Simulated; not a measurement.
**HfPbO3: equation of state with LDA**

HfPbO3:

```
Pb Hf O
1.0
     4.15548    0.00000    0.00000
     0.00000    4.15548    0.00000
     0.00000    0.00000    4.15548
Pb Hf O
1 1 3
Direct
  0.00000 0.00000 0.00000
  0.50000 0.50000 0.50000
  0.50000 0.50000 0.00000
  0.50000 0.00000 0.50000
  0.00000 0.50000 0.50000
```

The cell comes from a database or a generator and needn't be the stable form of this composition.

```json
{
 "Program": "unnamed code",
 "Task": "equation of state",
 "Functional": "LDA",
 "Potentials or basis": "all-electron LAPW, scalar-relativistic",
 "Basis error allowed": "0.002 eV/atom",
 "k mesh": "7 × 7 × 7",
 "Occupations": "fermi-dirac, width 0.05 eV",
 "Spin": "no spin polarisation"
}
```

```json
{
 "Equilibrium volume": "13.63 Å³/atom",
 "Bulk modulus": "189 GPa",
 "Pressure derivative of the bulk modulus": "4.4"
}
```

Energy against volume, from the lowest point:
| volume (Å³/atom) | energy (meV/atom) |
| --- | --- |
| 13.490 | 0.00 |
| 13.777 | 0.14 |
| 14.064 | 7.01 |
| 14.351 | 19.91 |
| 14.638 | 38.17 |
| 14.925 | 61.24 |
| 15.212 | 88.57 |

All runs of the series together: 4.9 min on 4 threads of Intel(R) Xeon(R) Processor @ 2.50GHz (Skylake/Cascade Lake), on a shared host.

The run has no spin-orbit coupling, so splittings on Hf, Pb are missing.
